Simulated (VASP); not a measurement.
A run of VASP 6.6.1:

INCAR

```
PREC     = Accurate       # precision mode
ENCUT    = 600            # plane-wave cutoff, eV
EDIFF    = 1E-6           # SCF threshold, eV
ISMEAR   = -1             # smearing method
SIGMA    = 0.05           # smearing width, eV
LREAL    = False          # projectors in reciprocal space
LASPH    = True           # aspherical terms in the spheres
NELM     = 100            # most SCF steps
ALGO     = Normal         # electronic algorithm
ISIF     = 3              # what is computed and relaxed
LWAVE    = False          # write WAVECAR
LCHARG   = False          # write CHGCAR
IBRION   = 2              # ionic algorithm
NSW      = 40             # ionic steps
EDIFFG   = -0.01          # ionic threshold
```

The input KPOINTS:

```
Automatic mesh
0
Gamma
  7 7 7
```

POSCAR

```
Al2O3
1.0
    2.3988000139      1.3849478338      4.4627087000
   -2.3988000139      1.3849478338      4.4627087000
    0.0000000000     -2.7698956675      4.4627087000
Al O
4 6
Direct
    0.6931981500      0.6931981500      0.6931981500
    0.3068018500      0.3068018500      0.3068018500
    0.5000000000      0.5000000000      0.5000000000
    0.0000000000      0.0000000000      0.0000000000
    0.1079725200      0.3960377100      0.7203614700
    0.2796385300      0.8920274800      0.6039622900
    0.6039622900      0.2796385300      0.8920274800
    0.3960377100      0.7203614700      0.1079725200
    0.7203614700      0.1079725200      0.3960377100
    0.8920274800      0.6039622900      0.2796385300
```

Potentials or basis: VASP PAW LDA potentials, release 64 (Al, O).

Command:

```console
$ cat potpaw_LDA.64/Al/POTCAR potpaw_LDA.64/O/POTCAR > POTCAR
$ mpirun -np 1 vasp_std > vasp.out
```

Hardware: 1 thread of Intel(R) Xeon(R) 6975P-C (Granite Rapids), with other jobs on the host.

Problem. How long does it take, and how much memory?

Solution. Wall time 7.1 min on 1 thread of Intel(R) Xeon(R) 6975P-C (Granite Rapids), with other jobs on the host, peak memory 0.31 GiB. Counts: scf iterations 49, k points 60, ion steps 8.
